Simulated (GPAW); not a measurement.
# Au (Fm-3m) in GPAW: settings compared, part 2 of 2

GPAW 26.7.0. The steps go on from the part before.

## Step 4: Band structure, mBEEF, spin-orbit coupling, no magnetisation

File run.py:

```python
import numpy as np
import spglib
from ase import Atoms
from ase.dft.bandgap import bandgap
from ase.io import read, write
from ase.units import GPa
from gpaw import GPAW, PW
from gpaw.spinorbit import soc_eigenstates

atoms = read('Au.cif')
cell, positions, numbers = spglib.find_primitive(
    (atoms.cell[:], atoms.get_scaled_positions(), atoms.numbers), symprec=1e-4)
atoms = Atoms(numbers, cell=cell, scaled_positions=positions, pbc=True)

calc = GPAW(mode=PW(600),
            xc='mBEEF',
            kpts={'size': (11, 11, 11), 'gamma': True},
            occupations={'name': 'fermi-dirac', 'width': 0.05},
            nbands=14,
            convergence={'density': 1e-05, 'energy': 1e-05},
            maxiter=150,
            txt='gpaw.txt')
atoms.calc = calc
energy = atoms.get_potential_energy()
forces = atoms.get_forces()
stress = atoms.get_stress()
calc.write('gs.gpw')
write('result.traj', atoms)
print(f'Energy: {energy:.6f} eV')
print('Forces (eV/A):')
print(forces.round(4))
print('Stress (GPa):', (stress / GPa).round(3))
print('Fermi level:', round(calc.get_fermi_level(), 4), 'eV')
print(f'Gap: {bandgap(calc)[0]:.4f} eV, direct: {bandgap(calc, direct=True)[0]:.4f} eV')

path = atoms.cell.bandpath('GXWKGLUWLK,UX', npoints=100, eps=1e-4)
bs_calc = calc.fixed_density(kpts=path, symmetry='off', nbands=21,
                             convergence={'bands': 'CBM+6.0', 'eigenstates': 1e-6}, txt='bands.txt')
bs = bs_calc.band_structure()
bs.write('bs.json')
print(f'Gap on the path: {bandgap(bs_calc)[0]:.4f} eV')

soc = soc_eigenstates(bs_calc, theta=90, phi=45, ignore_xc_potential=True)
np.savetxt('soc_bands.dat', soc.eigenvalues(), fmt='%.4f')
mesh = soc_eigenstates('gs.gpw', theta=90, phi=45, ignore_xc_potential=True)
np.savetxt('soc_mesh.dat', mesh.eigenvalues(), fmt='%.4f')
print('Fermi level with spin-orbit coupling:', round(mesh.fermi_level, 4), 'eV')
```

File Au.cif:

```cif
data_Au
_cell_length_a 4.07000000
_cell_length_b 4.07000000
_cell_length_c 4.07000000
_cell_angle_alpha 90.00000000
_cell_angle_beta 90.00000000
_cell_angle_gamma 90.00000000
_space_group_name_H-M_alt 'Fm-3m'
_space_group_name_Hall '-F 4 2 3'
_space_group_IT_number 225
loop_
_space_group_symop_operation_xyz
'x,y,z'
'-x,-y,-z'
'-y,x,z'
'y,-x,-z'
'-x,-y,z'
'x,y,-z'
'y,-x,z'
'-y,x,-z'
'x,-y,-z'
'-x,y,z'
'-y,-x,-z'
'y,x,z'
'-x,y,-z'
'x,-y,z'
'y,x,-z'
'-y,-x,z'
'z,x,y'
'-z,-x,-y'
'z,-y,x'
'-z,y,-x'
'z,-x,-y'
'-z,x,y'
'z,y,-x'
'-z,-y,x'
'-z,x,-y'
'z,-x,y'
'-z,-y,-x'
'z,y,x'
'-z,-x,y'
'z,x,-y'
'-z,y,x'
'z,-y,-x'
'y,z,x'
'-y,-z,-x'
'x,z,-y'
'-x,-z,y'
'-y,z,-x'
'y,-z,x'
'-x,z,y'
'x,-z,-y'
'-y,-z,x'
'y,z,-x'
'-x,-z,-y'
'x,z,y'
'y,-z,-x'
'-y,z,x'
'x,-z,y'
'-x,z,-y'
'x,y+1/2,z+1/2'
'-x,-y+1/2,-z+1/2'
'-y,x+1/2,z+1/2'
[... 62 lines left out ...]
'-z+1/2,-x,-y+1/2'
'z+1/2,-y,x+1/2'
'-z+1/2,y,-x+1/2'
'z+1/2,-x,-y+1/2'
'-z+1/2,x,y+1/2'
'z+1/2,y,-x+1/2'
'-z+1/2,-y,x+1/2'
'-z+1/2,x,-y+1/2'
'z+1/2,-x,y+1/2'
'-z+1/2,-y,-x+1/2'
'z+1/2,y,x+1/2'
'-z+1/2,-x,y+1/2'
'z+1/2,x,-y+1/2'
'-z+1/2,y,x+1/2'
'z+1/2,-y,-x+1/2'
'y+1/2,z,x+1/2'
'-y+1/2,-z,-x+1/2'
'x+1/2,z,-y+1/2'
'-x+1/2,-z,y+1/2'
'-y+1/2,z,-x+1/2'
'y+1/2,-z,x+1/2'
'-x+1/2,z,y+1/2'
'x+1/2,-z,-y+1/2'
'-y+1/2,-z,x+1/2'
'y+1/2,z,-x+1/2'
'-x+1/2,-z,-y+1/2'
'x+1/2,z,y+1/2'
'y+1/2,-z,-x+1/2'
'-y+1/2,z,x+1/2'
'x+1/2,-z,y+1/2'
'-x+1/2,z,-y+1/2'
'x+1/2,y+1/2,z'
'-x+1/2,-y+1/2,-z'
'-y+1/2,x+1/2,z'
'y+1/2,-x+1/2,-z'
'-x+1/2,-y+1/2,z'
'x+1/2,y+1/2,-z'
'y+1/2,-x+1/2,z'
'-y+1/2,x+1/2,-z'
'x+1/2,-y+1/2,-z'
'-x+1/2,y+1/2,z'
'-y+1/2,-x+1/2,-z'
'y+1/2,x+1/2,z'
'-x+1/2,y+1/2,-z'
'x+1/2,-y+1/2,z'
'y+1/2,x+1/2,-z'
'-y+1/2,-x+1/2,z'
'z+1/2,x+1/2,y'
'-z+1/2,-x+1/2,-y'
'z+1/2,-y+1/2,x'
'-z+1/2,y+1/2,-x'
'z+1/2,-x+1/2,-y'
'-z+1/2,x+1/2,y'
'z+1/2,y+1/2,-x'
'-z+1/2,-y+1/2,x'
'-z+1/2,x+1/2,-y'
'z+1/2,-x+1/2,y'
'-z+1/2,-y+1/2,-x'
'z+1/2,y+1/2,x'
'-z+1/2,-x+1/2,y'
'z+1/2,x+1/2,-y'
'-z+1/2,y+1/2,x'
'z+1/2,-y+1/2,-x'
'y+1/2,z+1/2,x'
'-y+1/2,-z+1/2,-x'
'x+1/2,z+1/2,-y'
'-x+1/2,-z+1/2,y'
'-y+1/2,z+1/2,-x'
'y+1/2,-z+1/2,x'
'-x+1/2,z+1/2,y'
'x+1/2,-z+1/2,-y'
'-y+1/2,-z+1/2,x'
'y+1/2,z+1/2,-x'
'-x+1/2,-z+1/2,-y'
'x+1/2,z+1/2,y'
'y+1/2,-z+1/2,-x'
'-y+1/2,z+1/2,x'
'x+1/2,-z+1/2,y'
'-x+1/2,z+1/2,-y'
loop_
_atom_site_label
_atom_site_type_symbol
_atom_site_symmetry_multiplicity
_atom_site_Wyckoff_symbol
_atom_site_fract_x
_atom_site_fract_y
_atom_site_fract_z
_atom_site_occupancy
Au1 Au 4 a 0.0000000000 0.0000000000 0.0000000000 1
```

Potentials or basis: GPAW PAW data sets (gpaw-data 1.2.1), pw.

Started as:

```sh
$ OMP_NUM_THREADS=1 python run.py
```

Hardware: 1 thread of Intel Xeon Platinum 8488C (Sapphire Rapids), shared host.

Results (log left out):

- Free energy: -303.4370 eV
- Pressure: 4.9 GPa
- Band gap along the path: none (metal or under the smearing width)

Levels at the corners of the path, in eV from the Fermi level:
```csv
point,band 7,band 8,band 9,band 10,band 11,band 12,band 13,band 14
Γ,-4.30,-4.30,-3.09,-3.09,-3.09,-3.09,16.61,16.61
X,-2.13,-2.13,-1.05,-1.05,0.59,0.59,6.09,6.09
W,-3.31,-3.31,-1.65,-1.65,5.04,5.04,5.44,5.44
K,-3.09,-3.09,-1.97,-1.97,3.90,3.90,4.75,4.75
Γ,-4.30,-4.30,-3.09,-3.09,-3.09,-3.09,16.61,16.61
L,-2.42,-2.42,-1.66,-1.66,-1.23,-1.23,3.28,3.28
U,-3.09,-3.09,-1.97,-1.97,3.90,3.90,4.75,4.75
W,-3.31,-3.31,-1.65,-1.65,5.04,5.04,5.44,5.44
L,-2.42,-2.42,-1.66,-1.66,-1.23,-1.23,3.28,3.28
K,-3.09,-3.09,-1.97,-1.97,3.90,3.90,4.75,4.75
U,-3.09,-3.09,-1.97,-1.97,3.90,3.90,4.75,4.75
X,-2.13,-2.13,-1.05,-1.05,0.59,0.59,6.09,6.09
```

Caveat: with this Au data set, volumes or pressures lay over 1.5 % or 2 GPa off other programs in two to four cells of ten; spin-orbit coupling was added after a scalar SCF, so levels and gaps hold it while energy, forces, pressure and moments don't; this program's spin-orbit splittings come out too wide for heavy elements; the PAW data sets were made with another functional, which shifts forces and pressure a little.

## Step 5: Equation of state, PBEsol+D3

File run.py:

```python
from ase.calculators.mixing import SumCalculator
from ase.eos import EquationOfState
from ase.io import Trajectory, read
from ase.units import GPa
from dftd3.ase import DFTD3
from gpaw import GPAW, PW, setup_paths

setup_paths.insert(0, '.')

atoms = read('Au.xyz')

traj = Trajectory('eos.traj', 'w')
volumes, energies = [], []
for x in [0.94, 0.96, 0.98, 1.0, 1.02, 1.04, 1.06]:
    a = atoms.copy()
    a.set_cell(atoms.cell * x**(1 / 3), scale_atoms=True)
    calc = GPAW(mode=PW(600),
                xc='PBEsol',
                kpts={'size': (11, 11, 11), 'gamma': True},
                occupations={'name': 'fermi-dirac', 'width': 0.05},
                nbands=14,
                convergence={'density': 1e-05, 'energy': 1e-05},
                maxiter=150,
                txt=f'eos-{x:.2f}.txt')
    a.calc = SumCalculator([calc, DFTD3(method='pbesol', damping='d3zero')])
    energies.append(a.get_potential_energy())
    volumes.append(a.get_volume())
    p = -a.get_stress()[:3].mean() / GPa
    calc.write(f'eos-{x:.2f}.gpw')
    traj.write(a)
    print(f'{x:.2f} {volumes[-1]:10.4f} A^3 {energies[-1]:14.6f} eV {p:9.3f} GPa', flush=True)

v0, e0, B = EquationOfState(volumes, energies, eos='birchmurnaghan').fit()
print(f'V0 = {v0:.4f} A^3, E0 = {e0:.6f} eV, B0 = {B / GPa:.2f} GPa')
```

File Au.xyz:

```xyz
1
Lattice="0.0000000000 2.0350000000 2.0350000000 2.0350000000 0.0000000000 2.0350000000 2.0350000000 2.0350000000 0.0000000000" Properties=species:S:1:pos:R:3 pbc="T T T"
Au     0.0000000000      0.0000000000      0.0000000000
```

Potentials or basis: PAW data sets generated in the run's folder for this functional, pw.

Started as:

```sh
$ gpaw-setup -f PBEsol Au
$ OMP_NUM_THREADS=1 python run.py
```

Hardware: 1 thread of Intel Xeon Platinum 8488C (Sapphire Rapids), shared host.

The run converged. Its results:

```yaml
Equilibrium_volume: 16.81 Å³/atom
Bulk_modulus: 184 GPa
Pressure_derivative_of_the_bulk_modulus: 6.1
```

Energy against volume, from the lowest point:
| volume (Å³/atom) | energy (meV/atom) |
| --- | --- |
| 15.843 | 36.31 |
| 16.181 | 14.57 |
| 16.518 | 2.91 |
| 16.855 | 0.00 |
| 17.192 | 4.70 |
| 17.529 | 15.99 |
| 17.866 | 32.99 |

Caveat: with this Au data set, volumes or pressures lay over 1.5 % or 2 GPa off other programs in two to four cells of ten. The run has no spin-orbit coupling, so splittings on Au are missing.

## Step 6: Overview

```tsv
task	level	potentials or basis	spin	band path	band points	spin axis theta (degrees)	spin axis phi (degrees)	pressure (GPa)
equation of state	revPBE	the program's PAW data sets (release 1.2.1) made for this functional, pw	off	-	-	-	-	-
band structure	revPBE	the program's PAW data sets (release 1.2.1) made for this functional, pw	SOC, no magnetisation	GXWKGLUWLK,UX	80	54.7	45	16.1
band structure	mBEEF	GPAW PAW data sets (gpaw-data 1.2.1), pw	SOC, no magnetisation	GXWKGLUWLK,UX	100	90	45	4.9
equation of state	PBEsol+D3	PAW data sets generated in the run's folder for this functional, pw	off	-	-	-	-	-
```

Alike in all rows: cell as given; k mesh 11 × 11 × 11; cutoff (eV) 600; smearing fermi-dirac 0.05 eV.

Caveats: with this Au data set, volumes or pressures lay over 1.5 % or 2 GPa off other programs in two to four cells of ten; spin-orbit coupling was added after a scalar SCF, so levels and gaps hold it while energy, forces, pressure and moments don't (some runs); this program's spin-orbit splittings come out too wide for heavy elements (some runs); the minimum lies near or beyond the end of the volumes run (some runs); so large a pressure means that the cell lies far from this level's equilibrium, or that cutoff or potentials fall short (some runs); the PAW data sets were made with another functional, which shifts forces and pressure a little (some runs).

Absolute energies hang on the potentials; compare differences alone.

## Step 7: How close it comes

Step 5. Against the measured bulk modulus of Au, 167 GPa (quoted in “Exploring toroidal anvil profiles for larger sample volumes above 4 Mbar”, 2024, pmc:11102561), the calculated 184 GPa is off by +9.9 %. The fit is for a static lattice scaled at fixed shape and fixed fractional positions.
